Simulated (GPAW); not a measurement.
A run of GPAW 26.7.0:

File run.py:

```python
from ase.dft.bandgap import bandgap
from ase.io import read, write
from ase.units import Bohr, GPa
from gpaw import GPAW, PW
from gpaw.elf import elf_from_dft_calculation

atoms = read('POSCAR')

calc = GPAW(mode=PW(600),
            xc='PBE',
            kpts={'size': (10, 10, 10), 'gamma': True},
            occupations={'name': 'fermi-dirac', 'width': 0.05},
            nbands=14,
            convergence={'density': 1e-05, 'energy': 1e-05},
            maxiter=150,
            txt='gpaw.txt')
atoms.calc = calc
energy = atoms.get_potential_energy()
forces = atoms.get_forces()
stress = atoms.get_stress()
calc.write('gs.gpw')
write('result.traj', atoms)
print(f'Energy: {energy:.6f} eV')
print('Forces (eV/A):')
print(forces.round(4))
print('Stress (GPa):', (stress / GPa).round(3))
print('Fermi level:', round(calc.get_fermi_level(), 4), 'eV')
print(f'Gap: {bandgap(calc)[0]:.4f} eV, direct: {bandgap(calc, direct=True)[0]:.4f} eV')

# fields on the real-space grid
write('density.cube', atoms, data=calc.get_pseudo_density() * Bohr**3)
write('potential.cube', atoms, data=calc.get_electrostatic_potential())
write('elf.cube', atoms, data=elf_from_dft_calculation(calc).data)
```

POSCAR

```
Zr
1.0
   -1.8100000000      1.8100000000      1.8100000000
    1.8100000000     -1.8100000000      1.8100000000
    1.8100000000      1.8100000000     -1.8100000000
Zr
1
Direct
    0.0000000000      0.0000000000      0.0000000000
```

Potentials or basis: GPAW PAW data sets (gpaw-data 1.2.1), pw.

Launch:

```bash
$ OMP_NUM_THREADS=1 python run.py
```

Hardware: 1 thread of Intel(R) Xeon(R) Platinum 8259CL CPU @ 2.50GHz (Skylake/Cascade Lake), on a shared host.

Question: How long does it take, and how much memory?

Answer: Run time: 22 s on 1 thread of Intel(R) Xeon(R) Platinum 8259CL CPU @ 2.50GHz (Skylake/Cascade Lake), with other jobs on the host, peak memory 0.14 GiB. Counts: scf iterations 8, plane waves 802, bands 14, k points 47.
